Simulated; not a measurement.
## YCuO2: computed properties

Theory: DFT r2SCAN, scalar-relativistic, plane waves, PAW.

Plane waves to 500 eV, a k mesh through Γ of 9×9×9 on the computed 4-atom cell and Gaussian smearing (0.02 eV); no spin polarisation.

The structure is relaxed at this level of theory with its symmetry kept. Whether it is the stable form of this composition wasn't checked.

Space group R-3m:H (No. 166). a = 3.532 Å, b = 3.532 Å, c = 17.001 Å, α = 90.00°, β = 90.00°, γ = 120.00°
```tsv
atom	site	symmetry	x	y	z
Y	3b	-3m	0.6667	0.3333	0.8333
Cu	3a	-3m	0.0000	0.0000	0.0000
O	6c	3m	0.3333	0.6667	0.7730
```

```json
{
 "Space group": "R-3m (No. 166)",
 "Volume per atom": "15.31 Å³",
 "Generalised Kohn–Sham band gap": "2.92 eV, indirect from (0.146, -0.500, -0.146) to L",
 "Löwdin character of the top 1 eV of the valence band": "Cu 3d 80 %, O 2p 14 %",
 "Electron masses at the edge by Cartesian direction of the standard setting (m_e; degenerate bands sorted by energy; no spin-orbit coupling)": "x: 1.2; y: 0.41; z: 0.79",
 "Hole masses at the edge by Cartesian direction of the standard setting (m_e; degenerate bands sorted by energy; no spin-orbit coupling)": "x: 1.9; y: 3.8; z: 4.3",
 "Bulk modulus": "124 GPa",
 "Its pressure derivative": "4.0",
 "Bader charges (e)": "Y (1 in the cell) 2.23, Cu (1 in the cell) 0.54, O (2 in the cell) -1.39"
}
```

A ferromagnetic start lost its moments in a first run, so spin was left out; other magnetic orders weren't tried.

Time and hardware: 8 of the runs behind this (inputs of 4 atoms) needed 15 to 84 s of wall time each (median 77 s), on one thread (processor not recorded). Of these: r2SCAN cell relaxation, 71 s; r2SCAN single point, 79 s; r2SCAN fixed-volume relaxation (4 runs), 76 to 84 s each. Each time covers all that its run computed. The program was a development build.
